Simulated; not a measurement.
Crystal: TiPd.

```
Pd Ti
1.0
     3.18000    0.00000    0.00000
     0.00000    3.18000    0.00000
     0.00000    0.00000    3.18000
Pd Ti
1 1
Direct
  0.00000 0.00000 0.00000
  0.50000 0.50000 0.50000
```

| Quantity | Value |
| --- | --- |
| Program | unnamed code |
| Task | relaxation of cell and atoms |
| Functional | PBEsol |
| Potentials or basis | all-electron LAPW, scalar-relativistic |
| Basis error allowed | 0.001 eV/atom |
| k mesh | 8 × 8 × 8 |
| Occupations | fermi-dirac, width 0.05 eV |
| Spin | no spin polarisation |

At the start: volume 16.08 Å³/atom.

Q: Where does the relaxation end?

A: Over 6 steps the energy falls by 15.7 meV/atom and the volume is 15.38 Å³/atom (-4.4 %); space group Pm-3m (No. 221, to 0.05 Å).

The path:
| step | energy change (eV) | largest force (eV/Å) | volume (Å³) |
| --- | --- | --- | --- |
| 1 | 0.0000 | 0.0000 | 32.16 |
| 2 | -0.0311 | 0.0000 | 30.87 |
| 3 | -0.0314 | 0.0000 | 30.75 |
| 4 | -0.0314 | 0.0000 | 30.75 |
| 5 | -0.0314 | 0.0000 | 30.75 |
| 6 | -0.0314 | 0.0000 | 30.75 |

Final structure:
```
Pd Ti
1.0
     3.13307    0.00000    0.00000
     0.00000    3.13307    0.00000
     0.00000    0.00000    3.13307
Pd Ti
1 1
Direct
  0.00000 0.00000 0.00000
  0.50000 0.50000 0.50000
```

Cost: the PBEsol cell relaxation behind this (2 atoms in its input) took 27 s of wall time on one thread of Intel Xeon Platinum 8488C (Sapphire Rapids), with a peak memory of 0.34 GiB. The command was `dft run input.yaml --threads 1 --pin off --max-ram 3072MiB --backend cpu --events-out ev --progress --plain --runs-dir out`. The host was shared, so the time is rough. The program was a development build.
